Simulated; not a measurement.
Write the native input for the program that does the following.

| Property | Result |
| --- | --- |
| Task | band structure |
| Functional | PBEsol |
| Potentials or basis | built-in PAW |
| Cutoff | 420 eV (not typed: the program's choice for these potentials) |
| k mesh | 7 × 7 × 6 |
| Occupations | fermi-dirac, width 0.05 eV |
| Spin | spin-orbit coupling, no magnetisation |
| Path | [["G", "M", "K", "G", "A", "L", "H", "A"], ["L", "M"], ["K", "H"]] |
| Points for each segment of the path | 14 |

Crystal: CaGa2.

```
Ga Ca
1.0
     4.23886    0.00000    0.00000
    -2.11943    3.67096    0.00000
     0.00000    0.00000    4.41641
Ga Ca
2 1
Direct
  0.66667 0.33333 0.50000
  0.33333 0.66667 0.50000
  0.00000 0.00000 0.00000
```

The cell comes from a database or a generator and needn't be the stable form of this composition.

The input as run:

input.yaml

```yaml
crystal:
  lattice:
    - [4.2388581123, 0.0, 0.0]
    - [-2.1194290561, 3.6709588083, 0.0]
    - [0.0, 0.0, 4.41640909]
  atoms:
    - { symbol: Ga, position: [0.6666666667, 0.3333333333, 0.5] }
    - { symbol: Ga, position: [0.3333333333, 0.6666666667, 0.5] }
    - { symbol: Ca, position: [0.0, 0.0, 0.0] }
hamiltonian:
  xc: pbesol
  pseudopotentials: { kind: paw_fr }
magnetization:
  noncollinear: true
  spin_orbit: true
kpoints:
  mp_grid: { grid: [7, 7, 6] }
  band_path:
    path:
      - [[0.0, 0.0, 0.0], [0.5, 0.0, 0.0], [0.3333333333, 0.3333333333, 0.0], [0.0, 0.0, 0.0], [0.0, 0.0, 0.5], [0.5, 0.0, 0.5], [0.3333333333, 0.3333333333, 0.5], [0.0, 0.0, 0.5]]
      - [[0.5, 0.0, 0.5], [0.5, 0.0, 0.0]]
      - [[0.3333333333, 0.3333333333, 0.0], [0.3333333333, 0.3333333333, 0.5]]
    npoints: 14
scf:
  occupations: { method: fermi_dirac, width: 0.05 }
  n_extra_bands: 7
output:
  forces: true
  stress: true
  eigenvalues: true
  fatbands: false
```

Potentials or basis: built-in PAW.

The run is started by

```bash
$ dft run input.yaml --threads 2 --pin off --max-ram 5632MiB --backend cpu --events-out ev --progress --plain --runs-dir out
```

It gave:

| Quantity | Value |
| --- | --- |
| Pressure | -1.1 GPa |
| Band gap on the k mesh | none (metal or under the smearing width) |

Caveat: the PAW data sets come from PBE, with cores solved anew for the run's functional, which leaves a small shift of forces and pressure.

Run time: 76 s on 2 threads of AMD EPYC 7571, with other jobs on the host, peak memory 0.67 GiB.
